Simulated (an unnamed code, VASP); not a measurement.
# CsH in VASP and in the unnamed code

```xyz
2
Lattice="0.0000 3.1913 3.1913 3.1913 0.0000 3.1913 3.1913 3.1913 0.0000" Properties=species:S:1:pos:R:3 pbc="T T T"
Cs    0.0000    0.0000    0.0000
H     3.1913    3.1913    3.1913
```

Alike in both runs: task electric field gradients; functional LDA; k mesh 7 × 7 × 7; occupations fermi-dirac, width 0.02 eV; no spin polarisation.

|  | VASP | unnamed code |
| --- | --- | --- |
| version | VASP 6.6.1 | unnamed code |
| potentials or method | VASP PAW LDA potentials, release 64 (Cs_sv, H) | PAW with the unnamed code's default frozen-core files, scalar-relativistic |
| plane-wave cutoff (eV) | 520 | 420 |
| valence electrons in the cell | 10 | 10 |

|  | VASP | unnamed code | unnamed code less VASP |
| --- | --- | --- | --- |
| gap on the k mesh at the Fermi level (eV) | 2.23 | 2.24 | +0.013 |
| pressure (GPa) | -1.3 | -1.3 | -0.02 |
| Vzz of the field gradient on the site that differs most (V/Å²) | 0.0 | 0.0 | 0.00 |

The unnamed code warned: «gradients_without_spin_orbit».

Caveats: spin-orbit coupling is left out, which moves the levels of the heavy elements; an odd mesh through Γ misses points on the zone boundary, where band edges often lie.

Run times:

|  | VASP | unnamed code |
| --- | --- | --- |
| wall time | not given | 1.7 s |
| run on | 1 core | 1 thread |
| processor | Intel Xeon Platinum 8488C (Sapphire Rapids) | not recorded |
| launch command | `mpirun -np 1 vasp_std > vasp.out` | `dft run input.yaml --threads 1 --pin off --max-ram 2048MiB --backend cpu --events-out ev --progress --plain --runs-dir out` |

Each run was timed once on a host shared with other jobs, which can slow it. A run may also have computed things that aren't shown. The unnamed code was a development build.
